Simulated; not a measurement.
K2BrCl: what symmetry allows forces and stress to be

```xyz
4
Lattice="2.3002 1.3280 7.9783 -2.3002 1.3280 7.9783 0.0000 -2.6560 7.9783" Properties=species:S:1:pos:R:3 pbc="T T T"
K     0.0000    0.0000   17.8147
K     0.0000    0.0000    6.1203
Br    0.0000    0.0000   11.9675
Cl    0.0000    0.0000    0.0000
```

Computed with DFT PBE, scalar-relativistic, plane waves, PAW.

Cutoff 420 eV; k points 6×6×6 on the computed 4-atom cell (Γ-centred); Gaussian smearing, width 0.02 eV; no spin polarisation.

This distorted cell has space group R-3m, with 12 operations.

Q: Without a calculation: in which directions can each atom feel a force?

A: A force must be left unchanged by every operation that keeps its atom in place, so it lies in the space that those operations leave fixed. Atoms that the group maps onto each other feel forces of one size.
```tsv
atom	site symmetry	operations at the site	equivalent to atom	allowed force (Cartesian)
K1	3m	6	1	along (0.00, 0.00, 1.00)
K2	3m	6	1	along (0.00, 0.00, 1.00)
Br3	-3m	12	3	none
Cl4	-3m	12	4	none
```

That leaves 1 independent force component of 12. A relaxation in this cell that keeps the symmetry moves the atoms in these directions alone.

Q: And the stress tensor?

A: It must be invariant under the point group, which leaves 2 independent components: yz, xz, xy vanish; xx = yy.

Q: Do the computed values obey this?

A: Yes. Forces (eV/Å):
```
K1   0.000  0.000  0.131
K2   0.000  0.000 -0.131
Br3  0.000  0.000  0.000
Cl4  0.000  0.000  0.000
```

Stress (GPa, compression positive, xx yy zz yz xz xy): -0.33 -0.33 -1.15 0.00 0.00 0.00. The program imposes the same operations on density, forces and stress, so this confirms the analysis and is no independent test of the calculation.

The PBE single point behind this (4 atoms in its input) took 15 s (wall time) on one thread (processor not recorded). Command: `dft run input.yaml --threads 1 --pin off --max-ram 1331MiB --backend cpu --events-out ev --progress --plain --runs-dir out`. The program was a development build.
